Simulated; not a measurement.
Li2S under changes of volume

One of the cells (15.344 Å³/atom); the others are scaled copies at fixed shape and fractional positions:

```
S Li
1.0
     0.00000    2.84450    2.84450
     2.84450    0.00000    2.84450
     2.84450    2.84450    0.00000
S Li
1 2
Direct
  0.00000 0.00000 0.00000
  0.75000 0.75000 0.75000
  0.25000 0.25000 0.25000
```

| Item | Value |
| --- | --- |
| Program | unnamed code |
| Functional | PBEsol |
| Potentials or basis | all-electron LAPW, scalar-relativistic |
| Cutoff | 167 eV (chosen from the basis error) |
| Basis error allowed | 0.001 eV/atom |
| k mesh | 8 × 8 × 8 |
| Occupations | fermi-dirac, width 0.05 eV |
| Spin | no spin polarisation |

```tsv
volume (Å³/atom)	energy over the lowest point (meV/atom)	pressure (GPa)	gap on the mesh (eV)
14.423	?	?	?
14.730	0.98	1.0	3.19
15.037	0.00	0.1	3.20
15.344	0.68	-0.8	3.22
15.650	2.85	-1.5	3.23
15.957	6.39	-2.2	3.24
16.264	11.16	-2.8	3.25
```

Q: What does the run at 14.423 Å³/atom give?

A: Energy over the lowest point 3.79 meV/atom; pressure 2.0 GPa; gap on the mesh 3.17 eV.

Worked out: A Birch-Murnaghan fit of order 3 (a polynomial in V^(-2/3)) to the other rows has its minimum at 15.06 Å³/atom with B0 = V·E''(V) = 42 GPa and B' = 3.9. It gives 3.79 meV/atom at 14.423 Å³/atom, against the run's 3.79, and -dE/dV = 2.0 GPa, against 2.0. A straight line through the other rows of the gap, of slope 0.621 eV per unit of ln V, extrapolates to 3.18 eV, against the run's 3.17.

Energies are extrapolated to zero smearing.

A mesh can miss the band edges.

Time and hardware: 7 timed runs behind this (PBEsol single point; inputs of 3 atoms) took 0.74 to 0.76 s of wall time each (median 0.75 s), on 2 threads of AMD EPYC 9R45 (Zen 5). Launch command: `dft run input.yaml --threads 2 --pin off --max-ram 8192MiB --backend cpu --events-out ev --progress --plain --runs-dir out`. The hosts were shared with other jobs. The program was a development build.
